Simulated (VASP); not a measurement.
Wanted: the native input for a VASP 6.6.1 run.

- Task: single point
- Functional: r2SCAN
- Potentials or basis: VASP PAW PBE potentials, release 64 (Ca_sv, F)
- Cutoff: 520 eV
- k mesh: 8 × 8 × 8
- Occupations: gaussian, width 0.05 eV
- Spin: no spin polarisation
- Dipole correction: no
- Further INCAR settings: ALGO = Normal; EDIFF = 1e-07; NBANDS = 19

CaF2:

```xyz
3
Lattice="0.0000 2.9497 2.5128 2.9497 0.0000 2.5128 2.9497 2.9497 0.0000" Properties=species:S:1:pos:R:3 pbc="T T T"
Ca    0.0000    0.0000    0.0000
F     1.4749    1.4749    1.2564
F     4.4246    4.4246    3.7691
```

The cell isn't the ideal one: strain +0.080 along x and y, -0.080 along z, atoms carried along.

These files were run (other wordings do the same):

POSCAR

```
CaF2
1.0
    0.0000000000      2.9497500000      2.5127500000
    2.9497500000      0.0000000000      2.5127500000
    2.9497500000      2.9497500000      0.0000000000
Ca F
1 2
Direct
    0.0000000000      0.0000000000      0.0000000000
    0.2500000000      0.2500000000      0.2500000000
    0.7500000000      0.7500000000      0.7500000000
```

INCAR.step1

```
PREC = Accurate
ENCUT = 520
ISMEAR = 0
SIGMA = 0.05
LREAL = F
LASPH = T
NELM = 100
NBANDS = 19
GGA = PE
ALGO = Normal
EDIFF = 1E-4
LWAVE = T
LCHARG = F
```

INCAR.step2

```
PREC = Accurate
ENCUT = 520
EDIFF = 1E-7
ISMEAR = 0
SIGMA = 0.05
LREAL = F
LASPH = T
NELM = 100
ALGO = Normal
ISIF = 2
LWAVE = F
LCHARG = T
METAGGA = R2SCAN
LMIXTAU = T
LELF = T
LVHAR = T
NBANDS = 19
ISTART = 1
```

KPOINTS

```
Automatic mesh
0
Gamma
  8 8 8
```

Potentials or basis: VASP PAW PBE potentials, release 64 (Ca_sv, F).

Launch:

```sh
$ cat potpaw_PBE.64/Ca_sv/POTCAR potpaw_PBE.64/F/POTCAR > POTCAR
$ cp INCAR.step1 INCAR
$ mpirun -np 1 vasp_std > vasp.out
$ cp INCAR.step2 INCAR
$ mpirun -np 1 vasp_std > vasp.out
```

Results of the run:

| Quantity | Value |
| --- | --- |
| Pressure | -5.6 GPa |
| Band gap on the k mesh | 6.44 eV, indirect (least direct gap 6.57 eV) |

Caveat: the PAW data sets were made with another functional, which shifts forces and pressure a little.

Run time: 120 s on 1 thread of AMD EPYC 9R45 96-Core Processor (Zen 5) (shared host), peak memory 0.17 GiB.
